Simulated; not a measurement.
TlBiSe2:

```
Bi Tl Se
1.0
     2.14116    1.23620    7.58498
    -2.14116    1.23620    7.58498
     0.00000   -2.47240    7.58498
Bi Tl Se
1 1 2
Direct
  0.00000 0.00000 0.00000
  0.50000 0.50000 0.50000
  0.26120 0.26120 0.26120
  0.73880 0.73880 0.73880
```

The cell comes from a database or a generator and needn't be the stable form of this composition.

```yaml
Program: an electronic-structure code
Task: relaxation of cell and atoms
Functional: PBEsol
Dispersion: D4
Potentials_or_basis: built-in PAW
Cutoff: "420 eV (not typed: the program's choice for these potentials)"
k_mesh: 7 × 7 × 7
Occupations: fermi-dirac, width 0.05 eV
Spin: no spin polarisation
```

At the start: volume 30.12 Å³/atom.

Problem. Where does the relaxation end?

Solution. It ends after 5 steps and the volume is 29.43 Å³/atom (-2.3 %); space group R-3m (No. 166, to 0.05 Å).

Step by step:
| step | energy change (eV) | largest force (eV/Å) | volume (Å³) |
| --- | --- | --- | --- |
| 1 | 0.0000 | 0.1957 | 120.46 |
| 2 | -0.0196 | 0.0809 | 118.01 |
| 3 | -0.0210 | 0.0209 | 117.77 |
| 4 | -0.0211 | 0.0033 | 117.73 |
| 5 | -0.0207 | 0.0032 | 117.73 |

Final structure:
```yaml
crystal:
  lattice:
    - [2.11390, 1.22046, 7.60523]
    - [-2.11390, 1.22046, 7.60523]
    - [0.00000, -2.44092, 7.60523]
  atoms:
    - { symbol: Bi, position: [0.00000, 0.00000, 0.00000] }
    - { symbol: Tl, position: [0.50000, 0.50000, 0.50000] }
    - { symbol: Se, position: [0.26236, 0.26236, 0.26236] }
    - { symbol: Se, position: [0.73764, 0.73764, 0.73764] }
```

Caveat: the plane-wave basis is chosen anew once the cell has moved, so the energies of steps on either side of that aren't comparable; the PAW data sets come from PBE, with cores solved anew for the run's functional, which leaves a small shift of forces and pressure.

The PBEsol+D4 cell relaxation behind this (4 atoms in its input) took 35 s on 2 threads of Intel Xeon at 2.7 GHz, with a peak memory of 0.55 GiB. Command: `dft run input.yaml --threads 2 --pin off --max-ram 5632MiB --backend cpu --events-out ev --progress --plain --runs-dir out`. The host was shared, so the time is rough. The program was a development build.
